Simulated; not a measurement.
# PbI2: the effect of functional

The system is PbI2.

```
Pb I
1.0
     4.46201    0.00000    0.00000
    -2.23101    3.86422    0.00000
     0.00000    0.00000    6.83457
Pb I
1 2
Direct
  0.00000 0.00000 0.00000
  0.66667 0.33333 0.73500
  0.33333 0.66667 0.26500
```

The cell isn't the ideal one: volume scaled by 0.94.

Alike in all runs:

| Quantity | Value |
| --- | --- |
| Program | unnamed code |
| Task | single point |
| Potentials or basis | all-electron LAPW, scalar-relativistic |
| Cutoff | 173 eV (chosen from the basis error) |
| Basis error allowed | 0.002 eV/atom |
| k mesh | 7 × 7 × 4 |
| Occupations | fermi-dirac, width 0.05 eV |
| Spin | no spin polarisation |

Q: One run gave: gap on the mesh 2.04 eV; pressure 2.0 GPa; largest force 0.35 eV/Å. Which functional did it use?
A. r2SCAN
B. LDA
C. PBEsol

A: C.

| functional | gap on the mesh (eV) | pressure (GPa) | largest force (eV/Å) |
| --- | --- | --- | --- |
| LDA | 1.97 | 0.8 | 0.26 |
| PBEsol | 2.04 | 2.0 | 0.35 |
| r2SCAN | 2.54 | 3.6 | 0.47 |

Caveats: spin-orbit coupling is left out, which as a rule narrows the gap of such compounds by several tenths of an eV; an odd mesh through Γ misses points on the zone boundary, where band edges often lie; this functional lacks dispersion, which binds the layers, so the pressure and a relaxed spacing across them are unreliable (some runs).

Wall times with 3 atoms in the input: LDA single point, 16 s; PBEsol single point, 18 s; r2SCAN single point, 21 s. They ran on 2 threads of AMD EPYC 7R43 (Zen 3). Launch command: `dft run input.yaml --threads 2 --pin off --max-ram 6144MiB --backend cpu --events-out ev --progress --plain --runs-dir out`. Each time covers all that its run computed. The hosts were shared, and the program was a development build.
